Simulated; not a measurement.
## AlAs with Ba replacing Al: Gradients around a point defect

Defect: Ba replacing Al, cell charge -1, 54 atoms; a supercell of AlAs (zinc blende type, F-43m) built from a structure deposited in the COD, with the ions relaxed around the defect (PBE).

Space group F-43m (No. 216); a = 16.9824 Å.

```csv
site,Wyckoff,site symmetry,x,y,z
Ba,4a,-43m,0.0000,0.0000,0.0000
Al2,48h,..m,0.1685,0.9996,0.1685
Al5,16e,.3m,0.3330,0.8330,0.1670
Al9,16e,.3m,0.6664,0.6664,0.3336
Al15,24f,2.mm,0.5000,0.6669,0.5000
As28,16e,.3m,0.0991,0.9009,0.0991
As29,24g,2.mm,0.2500,0.9175,0.2500
As33,48h,..m,0.5834,0.7503,0.4166
As41,16e,.3m,0.4165,0.5835,0.4165
As54,4c,-43m,0.7500,0.2500,0.7500
```

One atom of each set is listed; the run and its k-mesh use a cell of 54 atoms with edges of 12.01, 12.01, 12.01 Å.

The numbers come from a DFT calculation (PBE, plane waves and PAW, scalar-relativistic, 420 eV cutoff, Γ-centred 2×2×2 k-points, Fermi–Dirac smearing 0.01 eV, cell charge -1).

Conventions: |V_zz| ≥ |V_yy| ≥ |V_xx|, η = (V_xx − V_yy)/V_zz, C_Q = eQV_zz/h.

Moments used: Q(137Ba) = 236.0 mb; Q(75As) = 311.0 mb; Q(27Al) = 146.6 mb.

Question: List the sites by distance from the defect with their parameters.

Answer: The run is not spin-polarised.

```tsv
site	atoms alike	distance (Å)	V_zz (10²¹ V/m²)	η	C_Q (MHz)
Ba	1	0.00	0.00	–	0
As28	4	2.92	-16.75	0.00	-126
Al2	12	4.05	0.85	0.58	3.01
As33	12	4.69	-0.62	0.34	-4.64
Al15	6	5.66	-0.047	0.51	-0.166
As29	6	6.17	-5.18	0.14	-38.9
Al5	4	6.93	0.23	0.00	0.816
As54	1	7.35	0.00	–	0
```

The nearest sites are listed, then the nearest (where missing) and the farthest of each element: 8 of 10 sites, with |V_zz| up to 0.42 on the others.

In the pure host every site is cubic and has no gradient, so all of these come from the defect and its images; values under about 0.05 can also be noise of the relaxation.

The impurity has 4 As at 2.92 Å.

The defect repeats with the cell of 54 atoms, so it feels its images. As29, Al5 and As54 lie about as near to a second image as to the first, so V_zz and η there (zeros too) aren't those beside a lone defect. The relaxation keeps the site symmetry -43m of the start, so the impurity can't leave its site; a start off the site could end lower. A uniform background compensates the cell's charge. With a gap of 0.7 eV on this mesh, small gradients can still move by 0.1 × 10²¹ V/m² or more as the k-mesh gets denser.

A run of the calculation behind this (54 atoms in its input) took 2 min of wall time on 4 threads of Arm Neoverse V2, with a peak memory of 5.5 GiB. Launch command: `dft run input.yaml --threads 4 --pin off --max-ram 8192MiB --backend cpu --events-out ev --progress --plain --runs-dir out`. The machine was shared, and the program was a development build.
